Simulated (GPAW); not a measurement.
Ni in GPAW: the effect of dispersion

Ni:

```
Ni
1.0
     0.00000    1.73757    1.73757
     1.73757    0.00000    1.73757
     1.73757    1.73757    0.00000
Ni
1
Direct
  0.00000 0.00000 0.00000
```

Alike in all runs:

- Program: GPAW 26.7.0
- Task: relaxation of cell and atoms
- Functional: PBE
- Potentials or basis: GPAW PAW data sets (gpaw-data 1.2.1)
- Cutoff: 600 eV
- Basis: pw
- k mesh: 10 × 10 × 10
- Occupations: fermi-dirac, width 0.05 eV
- Spin: collinear spin, ferromagnetic start
- Starting moments: [1.0] μB

Each run relaxes the cell or the atoms first.

Task: One run gave: relaxed volume 11.00 Å³/atom. Which dispersion did it use?
A. D3(BJ)
B. D4
C. none

Result: C.

| dispersion | relaxed volume (Å³/atom) |
| --- | --- |
| none | 11.00 |
| D3(BJ) | 10.66 |
| D4 | 10.70 |

Caveats: each step starts from the last one's moments, so a moment once lost doesn't come back; the stock nickel data set gives pressures a few GPa off other programs; the real-space grid changes only in steps as the cell moves; pairwise dispersion overbinds metals, which lowers pressure and volume (some runs).

Wall-clock times: PBE+D3(BJ) cell relaxation, 30 s; PBE cell relaxation, 34 s; PBE+D4 cell relaxation, 36 s. They ran on one thread of Arm Neoverse V2. Each time covers all that its run computed. The hosts were shared, so the times are rough.
